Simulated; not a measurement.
**Electric field gradients in LuSF**

The cell is a COD entry whose atoms were relaxed with PBE, the cell held.

```cif
data_LuSF
_symmetry_space_group_name_H-M 'R-3m:H'
_symmetry_Int_Tables_number 166
_cell_length_a 3.9746
_cell_length_b 3.9746
_cell_length_c 24.6290
_cell_angle_alpha 90.000
_cell_angle_beta 90.000
_cell_angle_gamma 120.000
loop_
_atom_site_label
_atom_site_type_symbol
_atom_site_symmetry_multiplicity
_atom_site_Wyckoff_symbol
_atom_site_fract_x
_atom_site_fract_y
_atom_site_fract_z
Lu1 Lu 3 b 0.0000 0.0000 0.5000
Lu2 Lu 3 a 0.0000 0.0000 0.0000
S S 6 c 0.0000 0.0000 0.3905
F F 6 c 0.0000 0.0000 0.1806
```

One atom of each set is listed; the run and its k-mesh use a cell of 6 atoms with edges of 8.52, 8.52, 8.52 Å.

Method: Kohn–Sham DFT, PBE, plane waves and PAW, scalar-relativistic, 420 eV cutoff, Γ-centred 6×6×6 k-points, Fermi–Dirac smearing 0.02 eV.

C_Q = eQV_zz/h, which is 24.18 MHz for Q = 1 b and V_zz = 10²¹ V/m²; η = (V_xx − V_yy)/V_zz.

¹⁷⁶Lu: I = 7, Q = 4970 mb; ³³S: I = 3/2, Q = -69.40 mb. Q values from Pyykkö, Mol. Phys. 116, 1328 (2018).

Task: Give the quadrupolar parameters of the distinct sites.

Result: 

```tsv
site	atoms	first shell	V_zz (10²¹ V/m²)	η	C_Q (MHz)
Lu1	1	6 F at 2.32 Å, 2 S at 2.70 Å	3.04	0.00	366
Lu2	1	6 S at 2.69 Å	4.75	0.00	570
S	2	4 Lu at 2.69–2.70 Å	1.14	0.00	-1.91
F	2	3 Lu at 2.32 Å	-3.15	0.00	–
```

An axis of threefold or higher order runs through Lu1, Lu2, S and F, so V_zz lies along it and η is zero.

F has no stable isotope with a ground-state quadrupole moment in the table, so no C_Q is given.

Without spin–orbit coupling the gradients at and beside Lu can be off by some per cent, at some sites by more.

Run time: the run behind this (6 atoms in its input) took 43 s of wall time on one thread of Intel Xeon 6975P-C (Granite Rapids), with a peak memory of 0.58 GiB. The command was `dft run input.yaml --threads 1 --pin off --max-ram 3072MiB --backend cpu --events-out ev --progress --plain --runs-dir out`. The host was shared with other jobs. The program was a development build.
